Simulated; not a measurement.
## Stress against strain in NbGa3

```yaml
crystal:
  lattice:
    - [-1.89650, 1.89650, 4.35245]
    - [1.89650, -1.89650, 4.35245]
    - [1.89650, 1.89650, -4.35245]
  atoms:
    - { symbol: Nb, position: [0.00000, 0.00000, 0.00000] }
    - { symbol: Ga, position: [0.50000, 0.50000, 0.00000] }
    - { symbol: Ga, position: [0.75000, 0.25000, 0.50000] }
    - { symbol: Ga, position: [0.25000, 0.75000, 0.50000] }
```

Atoms are numbered in the order listed.

Conventional cell: a = 3.793 Å, b = 3.793 Å, c = 8.705 Å, α = 90.00°, β = 90.00°, γ = 90.00°. Nb (atom 1) has 12 Ga at 2.68 to 2.89 Å as nearest neighbours. Around Ga (atom 2) lie 4 Nb at 2.68 Å and 8 Ga at 2.89 Å. Ga (atom 3) has 8 Ga at 2.68 to 2.89 Å and 4 Nb at 2.89 Å as nearest neighbours.

The geometry is COD entry 8107412, unchecked; take it as a test cell.

The calculation used DFT, LDA, all-electron LAPW, scalar-relativistic.

The runs use a Γ-centred 14×14×14 k mesh, Fermi–Dirac smearing of 0.05 eV, basis error target 0.5 meV/atom, no spin polarisation.

The strain is applied along the Cartesian axes of the cell as listed (the other components stay zero). Fractional coordinates are held (clamped ions).

σ is the change of stress from the unstrained cell, whose pressure is -5.42 GPa (positive in compression); in σ tension is positive, so slopes are stress–strain coefficients at that pressure. In a metal the k mesh adds noise.

Only quantities that a quadratic follows smoothly over the whole series are listed; rougher ones are left out.

| εzz | σzz (GPa) | σxx (GPa) |
| --- | --- | --- |
| -0.0200 | -5.32 | -1.07 |
| -0.0100 | -2.57 | -0.50 |
| 0.0000 | 0.00 | 0.00 |
| 0.0200 | 4.64 | 0.85 |

Problem. Fit the series and read off the stiffness at zero strain.

Solution. Least-squares fits y = p0 + p1 x + p2 x² to the rows give σzz (GPa): p1 = 249, p2 = -850; σxx (GPa): p1 = 47.9, p2 = -280. So C33 = 249 GPa and C13 = 48 GPa, for these axes.

Problem. One run, at εzz = 0.0100, is withheld. Predict its row.

Solution. The fits give 2.41, 0.45; the run gave 2.40, 0.45.

Time and hardware: 5 timed runs behind this (inputs of 4 atoms) took 3.7 to 7.6 min of wall time each (median 3.7 min), on one thread of AMD EPYC 7R43 (Zen 3) or Arm Neoverse V1. Launch command: `dft run input.yaml --threads 1 --pin off --max-ram 4096MiB --backend cpu --events-out ev --progress --plain --runs-dir out`. The hosts were shared, so the times are rough. The program was a development build.
